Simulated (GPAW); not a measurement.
Runs of GPAW 26.7.0 on SiC (Moissanite 3C). The structure is cubic, space group F-43m (No. 216). The conventional cell has a = 4.358 Å, b = 4.358 Å, c = 4.358 Å, α = 90.00°, β = 90.00°, γ = 90.00°. Si (site symmetry -43m) has 4 C at 1.89 Å as nearest neighbours. C (site symmetry -43m) has 4 Si at 1.89 Å as nearest neighbours. 

```tsv
task	level	potentials or basis	cell	smearing	band path	band points	gap on the mesh (eV)	pressure (GPa)	V0 of scaled cells (Å³/atom)	B0 (GPa)
equation of state	AM05	PAW data sets generated in the run's folder for this functional, pw	as given	fermi-dirac 0.05 eV	-	-	-	-	10.38	221
band structure	mBEEF	GPAW PAW data sets (gpaw-data 1.2.1), pw	as given	fermi-dirac 0.05 eV	GXWKGLUWLK,UX	80	1.81	(c)	-	-
single point	PBEsol	PAW data sets generated in the run's folder for this functional, pw	the cell as VASP's run set it	gaussian 0.1 eV	-	-	(b)	1.0	-	-
equation of state	BP86	PAW data sets generated in the run's folder for this functional, pw	as given	fermi-dirac 0.05 eV	-	-	-	-	10.62	(a)
band structure	WC	PAW data sets generated in the run's folder for this functional, pw	as given	fermi-dirac 0.05 eV	GXWKGLUWLK,UX	80	1.27	0.9	-	-
```

Alike in all rows: no spin polarisation; k mesh 10 × 10 × 10; cutoff (eV) 800.

Problem. Estimate the missing entries.

Solution. (a) 208; (b) 1.24; (c) -0.4.

Caveats: the PAW data sets were made with another functional, which shifts forces and pressure a little (some runs).

A k mesh can miss the band edges.

Not every run made on this cell is shown here.

Wall times with 2 atoms in the input: PBEsol single point, 15 s; WC band structure, 29 s; AM05 equation of state, 62 s; BP86 equation of state, 82 s; mBEEF band structure, 94 s. They ran on one thread of Arm Neoverse V1 or Intel Xeon Platinum 8488C (Sapphire Rapids). This isn't a like-for-like benchmark. The hosts were shared, so the times are rough.
